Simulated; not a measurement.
Crystal: MnAu.

```
Au Mn
1.0
     3.20776    0.00000    0.00000
     0.00000    3.20776    0.00000
     0.00000    0.00000    3.20776
Au Mn
1 1
Direct
  0.00000 0.00000 0.00000
  0.50000 0.50000 0.50000
```

The cell comes from a database or a generator and needn't be the stable form of this composition.

Base run:

| Property | Result |
| --- | --- |
| Program | unnamed code |
| Functional | PBEsol |
| Potentials or basis | built-in PAW |
| Cutoff | 420 eV (not typed: the program's choice for these potentials) |
| k mesh | 8 × 8 × 8 |
| Occupations | fermi-dirac, width 0.05 eV |
| Spin | collinear spin, ferromagnetic start |
| Starting moments | [0.0, 4.0] μB |

Its results: band gap on the k mesh none (metal or under the smearing width); pressure -6.1 GPa; net moment 4.06 μB per cell.

Q: The run is repeated on the same cell with these changes: spin from collinear spin, ferromagnetic start to non-collinear spin, ferromagnetic start, spin-orbit coupling; potential files from those of the base run to others of the same set; moments at the start from [0.0, 4.0] to [0.0, 0.0, 0.0, 2.31, 2.31, 2.31]. What comes out?

A: Band gap on the k mesh none (metal or under the smearing width); pressure -7.1 GPa; net moment 4.04 μB per cell.

Caveats: the PAW data sets come from PBE, with cores solved anew for the run's functional, which leaves a small shift of forces and pressure; spin-orbit coupling is left out, which moves the levels of the heavy elements (some runs); the thresholds are loose for stress (some runs).

Wall times with 2 atoms in the input: PBEsol band structure, 4.1 s; PBEsol band structure with spin-orbit coupling, 23 s. They ran on 2 threads of Intel Xeon Platinum 8375C (Ice Lake). Launch command: `dft run input.yaml --threads 2 --pin off --max-ram 5632MiB --backend cpu --events-out ev --progress --plain --runs-dir out`. This isn't a like-for-like benchmark. The hosts were shared, and the program was a development build.
